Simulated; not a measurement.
# NbSiPt: a Si atom hops into a vacancy

Aim: the barrier for Si21 to jump 3.96 Å into the empty Si site beside it, in a 1×2×1 supercell of NbSiPt with one Si atom removed. The band relaxes its own ends first.

Program: an electronic-structure code. Level of theory: DFT PBE, plane waves, PAW, scalar-relativistic, no spin polarisation. These are calculated values, not measurements.

**1. Starting point**

The cell holds 23 atoms (Nb8Pt8Si7): a = 6.386 Å, b = 7.604 Å, c = 7.328 Å, α = 90.00°, β = 90.00°, γ = 90.00°.

The empty site lies at (1.73, 8.56, -0.96) Å, and Si21 starts at (4.65, 6.67, 0.95) Å. All atoms were shaken by about 0.02 Å to break the symmetry.

Its coordinates follow in the input file.

**2. Relaxing the ends and the band**

crystal.atoms is the first end and neb.final_atoms the second, which differs in Si21 alone.

File input.yaml:

```yaml
crystal:
  lattice:
    - [6.386202, 0.0, 0.0]
    - [0.0, 7.604472, 0.0]
    - [0.0, 0.0, 7.327547]
  atoms:
    - { symbol: Nb, position: [0.02427933, 0.1269093, 0.16496267] }
    - { symbol: Nb, position: [0.47611833, 0.37053263, 0.66922246] }
    - { symbol: Nb, position: [0.52571305, 0.12350114, 0.33541815] }
    - { symbol: Nb, position: [0.97251613, 0.37104382, 0.8331867] }
    - { symbol: Pt, position: [0.14950913, 0.12832059, 0.56393636] }
    - { symbol: Pt, position: [0.34660678, 0.37506257, 0.06377836] }
    - { symbol: Pt, position: [0.65486167, 0.12621427, 0.93325831] }
    - { symbol: Pt, position: [0.85124666, 0.37924772, 0.43611266] }
    - { symbol: Si, position: [0.77119415, 0.12357613, 0.63348524] }
    - { symbol: Si, position: [0.72958089, 0.37096715, 0.13282189] }
    - { symbol: Si, position: [0.22823062, 0.37382557, 0.37021205] }
    - { symbol: Nb, position: [0.0241232, 0.62528892, 0.1720032] }
    - { symbol: Nb, position: [0.47247812, 0.87580946, 0.66897185] }
    - { symbol: Nb, position: [0.52765461, 0.62151981, 0.33083831] }
    - { symbol: Nb, position: [0.9710085, 0.87477214, 0.82781084] }
    - { symbol: Pt, position: [0.14786973, 0.62379658, 0.56108412] }
    - { symbol: Pt, position: [0.35050963, 0.87484469, 0.05953741] }
    - { symbol: Pt, position: [0.65068293, 0.62243354, 0.93805212] }
    - { symbol: Pt, position: [0.8537567, 0.87838557, 0.43689254] }
    - { symbol: Si, position: [0.77209077, 0.62834473, 0.63076198] }
    - { symbol: Si, position: [0.72742023, 0.87768847, 0.12961349] }
    - { symbol: Si, position: [0.27502453, 0.6261617, 0.87491754] }
    - { symbol: Si, position: [0.22587408, 0.87418089, 0.36725522] }
kpoints:
  mp_grid: { grid: [2, 2, 2] }
magnetization:
  spin_polarized: false
scf:
  occupations: { method: fermi_dirac, width: 0.1 }
hamiltonian:
  pseudopotentials: { kind: paw }
  xc: pbe
basis:
  ecutwfc: 420
neb:
  images: 5
  relax_end_points: true
  climbing: true
  f_tol: 0.05
  max_iterations: 40
  order_check: false
  final_atoms:
    - { symbol: Nb, position: [0.02427933, 0.1269093, 0.16496267] }
    - { symbol: Nb, position: [0.47611833, 0.37053263, 0.66922246] }
    - { symbol: Nb, position: [0.52571305, 0.12350114, 0.33541815] }
    - { symbol: Nb, position: [0.97251613, 0.37104382, 0.8331867] }
    - { symbol: Pt, position: [0.14950913, 0.12832059, 0.56393636] }
    - { symbol: Pt, position: [0.34660678, 0.37506257, 0.06377836] }
    - { symbol: Pt, position: [0.65486167, 0.12621427, 0.93325831] }
    - { symbol: Pt, position: [0.85124666, 0.37924772, 0.43611266] }
    - { symbol: Si, position: [0.77119415, 0.12357613, 0.63348524] }
    - { symbol: Si, position: [0.72958089, 0.37096715, 0.13282189] }
    - { symbol: Si, position: [0.22823062, 0.37382557, 0.37021205] }
    - { symbol: Nb, position: [0.0241232, 0.62528892, 0.1720032] }
    - { symbol: Nb, position: [0.47247812, 0.87580946, 0.66897185] }
    - { symbol: Nb, position: [0.52765461, 0.62151981, 0.33083831] }
    - { symbol: Nb, position: [0.9710085, 0.87477214, 0.82781084] }
    - { symbol: Pt, position: [0.14786973, 0.62379658, 0.56108412] }
    - { symbol: Pt, position: [0.35050963, 0.87484469, 0.05953741] }
    - { symbol: Pt, position: [0.65068293, 0.62243354, 0.93805212] }
    - { symbol: Pt, position: [0.8537567, 0.87838557, 0.43689254] }
    - { symbol: Si, position: [0.77209077, 0.62834473, 0.63076198] }
    - { symbol: Si, position: [0.27093084, 1.12565561, -0.1304381] }
    - { symbol: Si, position: [0.27502453, 0.6261617, 0.87491754] }
    - { symbol: Si, position: [0.22587408, 0.87418089, 0.36725522] }
```

Launch:

```sh
$ dft run input.yaml --threads 4 --pin off --max-ram 8192MiB --backend cpu --events-out ev --progress --plain --runs-dir out
```

Output, cut to the lines that bear on the results:

```text
Warning: neb: disabling space-group detection — the band's intermediate images generally break the endpoint symmetry, so no spatial operation reduces the k-mesh or symmetrises the density, except that a semilocal band can use its path's symmetry ahead of convergence; time reversal is [...]
Warning: RAYON_NUM_THREADS=4 ignored (pool sized by the plan → 4); use --threads N
[...]
Pseudopotentials: kind: paw
Pseudopotential: Nb, paw, valence charge 13, recommended cutoff 420 eV (normal), Nb.paw
Pseudopotential: Pt, paw, valence charge 18, recommended cutoff 420 eV (normal), Pt.paw
Pseudopotential: Si, paw, valence charge 4, recommended cutoff 420 eV (normal), Si.paw
Functional definition: PBE
[...]
parallel-image band execution: 4 concurrent image workers
NEB image 0
Crystal: 23 atoms, lattice volume = 355.853 Å³
Basis set: ecut = 420 eV, 7017 PW (Γ), exchange–correlation on 90×108×100 points (8 copies of the dense FFT grid, shifted against one another)
Bands: 166, of which v1, the nominal top of the filled ones, is band 138 counted from 1 (137 counted from 0)
Symmetry: 1 space group operations
k-points: 8
[...]
SCF iter   1: F=—  HF=-141069.939976 eV  |F-HF|=—  |Δ(HF+E_count)|=         —  Δρ=5.09e-3  dr2=1.08e-1  ethr=1.77e-3  ⟨swp⟩=5.6  Hψ=4741  notcnv=0  defer=7
[...]
NSCF: frozen V_eff on 8 k-points
NEB image 6
[...]
NSCF: frozen V_eff on 8 k-points
NEB end point (image 0): max|allowed force component| = 1.249e0 eV/Å (the criterion of neb.relax_end_points is 1.000e-2)
NEB end point (image 6): max|allowed force component| = 1.188e0 eV/Å (the criterion of neb.relax_end_points is 1.000e-2)
NEB image 0, for its relaxation
[...]
NEB image 0, for its relaxation
[...]
NEB image 0, for its relaxation
[...]
NEB image 0, for its relaxation
[...]
SCF iter   2: F=—  HF=-141070.508810 eV  |F-HF|=—  |Δ(HF+E_count)|=   7.86e-3  Δρ=1.91e-3  dr2=2.71e-2  ethr=2.76e-5  ⟨swp⟩=1.0  Hψ=1528  notcnv=0  defer=4
```

**3. The log goes on**

Output, continued, cut to the lines that bear on the results:

```text
SCF iter   3: F=—  HF=-141070.504473 eV  |F-HF|=—  |Δ(HF+E_count)|=   4.34e-3  Δρ=2.52e-4  dr2=3.93e-4  ethr=9.80e-6  ⟨swp⟩=2.0  Hψ=1780  notcnv=0  defer=4
[...]
NEB image 0, for its relaxation
[...]
NEB image 0, for its relaxation
[...]
NEB image 0
[...]
NSCF: frozen V_eff on 8 k-points
NEB end point (image 0): relaxed in 41 SCF iterations, 0.572763 eV lower, largest move of an atom 0.139 Å; not tested for a saddle point
NEB image 6, for its relaxation
[...]
NEB image 6, for its relaxation
[...]
NEB image 6, for its relaxation
[...]
NEB image 6, for its relaxation
[...]
NEB image 6, for its relaxation
[...]
NEB image 6, for its relaxation
[...]
NEB image 6
[...]
SCF iter   4: F=-141070.507515 eV  HF=-141070.507515 eV  |F-HF|=2.91e-11  |Δ(HF+E_count)|=    0.00e0  Δρ=2.09e-7  dr2=9.57e-11  ethr=1.00e-12  ⟨swp⟩=2.0  Hψ=1880  notcnv=0
```

**4. More of the same log**

Output, continued, cut to the lines that bear on the results:

```text
[...]
SCF iter   5: F=-141070.507515 eV  HF=-141070.507515 eV  |F-HF|=0.00e0  |Δ(HF+E_count)|=    0.00e0  Δρ=1.49e-7  dr2=4.53e-11  ethr=1.00e-12  ⟨swp⟩=1.0  Hψ=1328  notcnv=0
[...]
NSCF: frozen V_eff on 8 k-points
NEB end point (image 6): relaxed in 40 SCF iterations, 0.617882 eV lower, largest move of an atom 0.161 Å; not tested for a saddle point
NEB image 1
[...]
NEB image 2
[...]
NEB image 3
[...]
NEB image 4
[...]
NEB image 5
[...]
SCF iter   8: F=-141066.024956 eV  HF=-141066.024956 eV  |F-HF|=6.37e-9  |Δ(HF+E_count)|=   8.38e-9  Δρ=1.22e-6  dr2=1.16e-8  ethr=3.62e-11  ⟨swp⟩=4.0  Hψ=4043  notcnv=0
[...]
NEB iter   1: max|band force component| = 6.826e1 eV/Å  barrier→ = 50.9471 eV  barrier← = 50.9471 eV  Δτ_max = 0.2000 Å  (70 SCF iters)
[...]
NEB iter   4: max|band force component| = 8.001e0 eV/Å  barrier→ = 8.6393 eV  barrier← = 8.6393 eV  Δτ_max = 0.1615 Å  (38 SCF iters)
[...]
    - { symbol: Nb, position: [0.48398911610524836, 0.8855135092665585, 0.6770306177565366] }
    - { symbol: Nb, position: [0.5233514543566082, 0.644684291967024, 0.3102373217757656] }
    - { symbol: Nb, position: [0.9666657836800394, 0.8407563429556196, 0.8109562815638336] }
    - { symbol: Pt, position: [0.17018389449792481, 0.6216718237593102, 0.5633865696569267] }
    - { symbol: Pt, position: [0.21286546695249173, 0.8706241690900242, 0.09318145064192927] }
    - { symbol: Pt, position: [0.6545861409382082, 0.6393837341902018, 0.9395640319265707] }
    - { symbol: Pt, position: [0.8458899809435763, 0.8669798083630634, 0.4138747335419676] }
    - { symbol: Si, position: [0.7459347241651709, 0.6230931819073245, 0.6144645465816032] }
    - { symbol: Si, position: [0.49802371813493207, 0.9992566472906746, -0.0003602960001887] }
    - { symbol: Si, position: [0.28921514115652375, 0.6288100370808621, 0.8838776104492243] }
    - { symbol: Si, position: [0.22458316336666048, 0.8822435947614073, 0.405783280519696] }
```

It took 16 min on 4 threads of Arm Neoverse V1, shared host; peak memory 2.9 GiB.

**5. Images and barrier**

Images 0 and 6 are the ends. Energies count from image 0; the path length is the program's own measure over all atoms.

| image | path (Å) | energy (eV) | Si21 x y z (Å) | band force (eV/Å) |
| --- | --- | --- | --- | --- |
| 0 | 0.000 | 0.0000 | 4.69 6.66 0.92 | - |
| 1 | 0.924 | 1.7593 | 4.21 6.75 0.68 | 0.020 |
| 2 | 1.849 | 4.2009 | 3.64 6.98 0.32 | 0.030 |
| 3* | 2.773 | 6.2220 | 3.18 7.60 0.00 | 0.032 |
| 4 | 3.693 | 4.2101 | 2.73 8.22 -0.32 | 0.025 |
| 5 | 4.613 | 1.7492 | 2.17 8.45 -0.68 | 0.018 |
| 6 | 5.533 | 0.0000 | 1.70 8.55 -0.91 | - |

The star marks the climbing image.

image, energy (eV) and a bar:
```
        0      0.000 
        1      1.759 ########
        2      4.201 ####################
        3      6.222 ##############################
        4      4.210 ####################
        5      1.749 ########
        6      0.000
```

How the highest energy settled:

| iteration | highest image above image 0 (eV) | largest band force (eV/Å) |
| --- | --- | --- |
| 1 | 50.9471 | 68.258 |
| 3 | 13.1555 | 16.114 |
| 5 | 7.1307 | 2.886 |
| 7 | 6.6770 | 0.624 |
| 9 | 6.3772 | 0.652 |
| 11 | 6.2388 | 0.134 |
| 13 | 6.2263 | 0.106 |
| 14 | 6.2220 | 0.032 |

Positions of all images (Å):

```xyz
23
Lattice="6.386 0.000 0.000 0.000 7.604 0.000 0.000 0.000 7.328" Properties=species:S:1:pos:R:3 pbc="T T T" image=0 dE=0.0000
Nb    0.265    0.950    1.124
Nb    2.973    2.779    4.961
Nb    3.366    0.950    2.399
Nb    6.254    2.755    6.111
Pt    1.000    0.950    4.172
Pt    2.220    2.787    0.414
Pt    4.092    0.950    6.882
Pt    5.417    2.853    3.208
Si    4.892    0.950    4.605
Si    4.690    2.844    0.917
Si    1.491    2.846    2.727
Nb    0.179    4.752    1.261
Nb    2.973    6.725    4.961
Nb    3.352    4.752    2.406
Nb    6.254    6.749    6.111
Pt    0.953    4.752    4.150
Pt    2.220    6.717    0.414
Pt    4.167    4.752    6.866
Pt    5.417    6.651    3.208
Si    4.858    4.752    4.608
Si    4.690    6.660    0.917
Si    1.688    4.752    6.437
Si    1.491    6.658    2.727
23
Lattice="6.386 0.000 0.000 0.000 7.604 0.000 0.000 0.000 7.328" Properties=species:S:1:pos:R:3 pbc="T T T" image=1 dE=1.7593
Nb    0.186    1.102    1.288
Nb    3.025    2.736    4.989
Nb    3.345    0.907    2.393
Nb    6.317    2.935    6.114
Pt    0.998    0.978    4.255
Pt    2.259    2.732    0.432
Pt    4.381    1.063    6.776
Pt    5.379    2.866    3.234
Si    4.954    0.912    4.503
Si    4.637    2.880    0.946
Si    1.560    2.850    2.772
Nb    0.154    4.630    1.226
Nb    3.022    6.742    4.972
Nb    3.337    4.838    2.349
Nb    6.198    6.579    5.989
Pt    1.011    4.736    4.129
Pt    1.797    6.773    0.500
Pt    4.184    4.744    6.828
Pt    5.406    6.625    3.073
Si    4.827    4.764    4.538
Si    4.207    6.753    0.680
Si    1.784    4.764    6.435
Si    1.445    6.686    2.847
23
Lattice="6.386 0.000 0.000 0.000 7.604 0.000 0.000 0.000 7.328" Properties=species:S:1:pos:R:3 pbc="T T T" image=2 dE=4.2009
Nb    0.197    1.210    1.362
Nb    3.046    2.721    5.031
Nb    3.338    0.864    2.353
Nb    6.340    3.054    6.099
Pt    1.008    1.000    4.281
Pt    2.245    2.736    0.446
Pt    4.715    1.056    6.711
Pt    5.333    2.877    3.222
Si    4.959    0.907    4.419
Si    4.578    2.869    0.905
Si    1.627    2.860    2.815
Nb    0.136    4.513    1.240
Nb    3.048    6.755    4.995
Nb    3.348    4.921    2.294
Nb    6.191    6.492    5.932
Pt    1.055    4.731    4.125
Pt    1.434    6.723    0.584
Pt    4.214    4.816    6.857
Pt    5.419    6.604    3.072
Si    4.782    4.748    4.516
Si    3.645    6.978    0.317
Si    1.832    4.776    6.455
Si    1.440    6.700    2.921
23
Lattice="6.386 0.000 0.000 0.000 7.604 0.000 0.000 0.000 7.328" Properties=species:S:1:pos:R:3 pbc="T T T" image=3 dE=6.2220
Nb    0.211    1.215    1.386
Nb    3.045    2.704    5.054
Nb    3.305    0.864    2.362
Nb    6.313    3.128    6.087
Pt    0.991    1.012    4.295
Pt    2.209    2.740    0.441
Pt    5.004    0.984    6.659
Pt    5.300    2.872    3.204
Si    4.959    0.893    4.365
Si    4.539    2.827    0.857
Si    1.631    2.863    2.824
Nb    0.076    4.466    1.244
Nb    3.091    6.734    4.961
Nb    3.342    4.902    2.273
Nb    6.173    6.394    5.942
Pt    1.087    4.727    4.128
Pt    1.359    6.621    0.683
Pt    4.180    4.862    6.885
Pt    5.402    6.593    3.033
Si    4.764    4.738    4.503
Si    3.180    7.599   -0.003
Si    1.847    4.782    6.477
Si    1.434    6.709    2.973
23
Lattice="6.386 0.000 0.000 0.000 7.604 0.000 0.000 0.000 7.328" Properties=species:S:1:pos:R:3 pbc="T T T" image=4 dE=4.2101
Nb    0.192    1.115    1.396
Nb    3.040    2.685    5.035
Nb    3.343    0.845    2.332
Nb    6.253    3.084    6.091
Pt    0.973    1.000    4.258
Pt    2.174    2.785    0.470
Pt    4.937    0.880    6.751
Pt    5.332    2.869    3.207
Si    4.950    0.902    4.413
Si    4.553    2.829    0.877
Si    1.610    2.854    2.811
Nb    0.048    4.541    1.232
Nb    3.054    6.733    4.974
Nb    3.342    4.883    2.297
Nb    6.188    6.397    5.966
Pt    1.054    4.722    4.110
Pt    1.653    6.549    0.627
Pt    4.145    4.866    6.881
Pt    5.383    6.604    3.047
Si    4.766    4.742    4.512
Si    2.726    8.221   -0.319
Si    1.808    4.738    6.429
Si    1.431    6.695    2.919
23
Lattice="6.386 0.000 0.000 0.000 7.604 0.000 0.000 0.000 7.328" Properties=species:S:1:pos:R:3 pbc="T T T" image=5 dE=1.7492
Nb    0.187    1.025    1.340
Nb    3.051    2.766    4.981
Nb    3.366    0.858    2.358
Nb    6.233    2.970    6.105
Pt    0.982    0.979    4.257
Pt    2.204    2.856    0.499
Pt    4.582    0.830    6.833
Pt    5.375    2.864    3.201
Si    4.942    0.915    4.485
Si    4.602    2.839    0.896
Si    1.562    2.838    2.790
Nb    0.069    4.663    1.217
Nb    3.045    6.693    4.938
Nb    3.363    4.868    2.340
Nb    6.199    6.503    6.039
Pt    1.008    4.734    4.097
Pt    1.997    6.539    0.558
Pt    4.128    4.871    6.897
Pt    5.390    6.625    3.074
Si    4.829    4.752    4.557
Si    2.172    8.450   -0.681
Si    1.749    4.724    6.385
Si    1.434    6.690    2.832
23
Lattice="6.386 0.000 0.000 0.000 7.604 0.000 0.000 0.000 7.328" Properties=species:S:1:pos:R:3 pbc="T T T" image=6 dE=0.0000
Nb    0.133    0.854    1.219
Nb    3.035    2.850    4.925
Nb    3.413    0.877    2.370
Nb    6.208    2.850    6.069
Pt    0.969    0.951    4.122
Pt    2.219    2.850    0.464
Pt    4.166    0.885    6.917
Pt    5.433    2.850    3.180
Si    4.895    0.944    4.603
Si    4.699    2.850    0.893
Si    1.529    2.850    2.722
Nb    0.133    4.846    1.219
Nb    3.020    6.652    4.931
Nb    3.413    4.823    2.370
Nb    6.121    6.652    6.206
Pt    0.969    4.749    4.122
Pt    2.294    6.652    0.448
Pt    4.166    4.815    6.917
Pt    5.387    6.652    3.158
Si    4.895    4.756    4.603
Si    1.696    8.547   -0.914
Si    1.696    4.758    6.414
Si    1.494    6.652    2.725
```

**6. Results**

| quantity | value |
| --- | --- |
| relaxation of the ends | 0.573 eV lower, moves up to 0.14 Å; 0.618 eV lower, moves up to 0.16 Å |
| barrier forwards | 6.22 eV |
| barrier backwards | 6.22 eV |
| second end relative to first | 0.000 eV |
| highest image | 3 of 0 to 6, climbing |
| band iterations | 14 |

The top lies 6.22 eV above the first end, or 241 kT at room temperature, which at an assumed attempt frequency of 10^13 s⁻¹ means a rate near 10^-92 s⁻¹. Both ends agree in energy to 1 meV. The input switches the test of curvatures off, so the top was not shown to be a first-order saddle. In 23 atoms the vacancy feels its images, and neither cell size nor mesh was tested. The k-mesh is coarse for this cell.
